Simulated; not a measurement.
The system is ZrMo2.

```
Mo Zr
1.0
     0.00000    3.79000    3.79000
     3.79000    0.00000    3.79000
     3.79000    3.79000    0.00000
Mo Zr
4 2
Direct
  0.12500 0.62500 0.12500
  0.12500 0.12500 0.62500
  0.62500 0.12500 0.12500
  0.12500 0.12500 0.12500
  0.75000 0.75000 0.75000
  0.50000 0.50000 0.50000
```

| Quantity | Value |
| --- | --- |
| Program | unnamed code |
| Task | single point |
| Functional | PBE |
| Potentials or basis | built-in PAW |
| Cutoff | 420 eV (not typed: the program's choice for these potentials) |
| k mesh | 6 × 6 × 6 |
| Occupations | fermi-dirac, width 0.05 eV |
| Spin | no spin polarisation |

On this cell: pressure 2.1 GPa; largest force zero by symmetry; band gap on the k mesh none (metal or under the smearing width).

The same run follows on a disturbed copy (atoms moved at random, drawn with an rms of 0.05 Å):

```
Mo Zr
1.0
     0.00000    3.79000    3.79000
     3.79000    0.00000    3.79000
     3.79000    3.79000    0.00000
Mo Zr
4 2
Direct
  0.13457 0.61705 0.12280
  0.12946 0.12030 0.61865
  0.62807 0.12448 0.12609
  0.12636 0.12641 0.13018
  0.75145 0.74600 0.74748
  0.49899 0.50883 0.50330
```

Problem. What changes?

Solution. The energy (extrapolated to zero smearing) moves by +12.8 meV/atom; pressure 2.5 GPa; largest force 1.015 eV/Å; band gap on the k mesh none (metal or under the smearing width).

Forces on the atoms (eV/Å):
```
Mo   0.726 -0.412  0.285
Mo   0.841  0.557 -0.117
Mo  -0.419  0.242  0.243
Mo  -0.803 -0.534 -0.301
Zr   0.267  0.159  0.185
Zr  -0.611 -0.013 -0.295
```

Stress tensor (GPa, compression positive):
```
2.42 0.11 0.03
0.11 2.50 0.09
0.03 0.09 2.52
```

Time and hardware: of two timed runs behind this (PBE single point; inputs of 6 atoms), the shorter took 2.4 s of wall time and the longer 23 s, on 2 threads of Arm Neoverse V1. Launch command: `dft run input.yaml --threads 2 --pin off --max-ram 5120MiB --backend cpu --events-out ev --progress --plain --runs-dir out`. The hosts were shared with other jobs. The program was a development build.
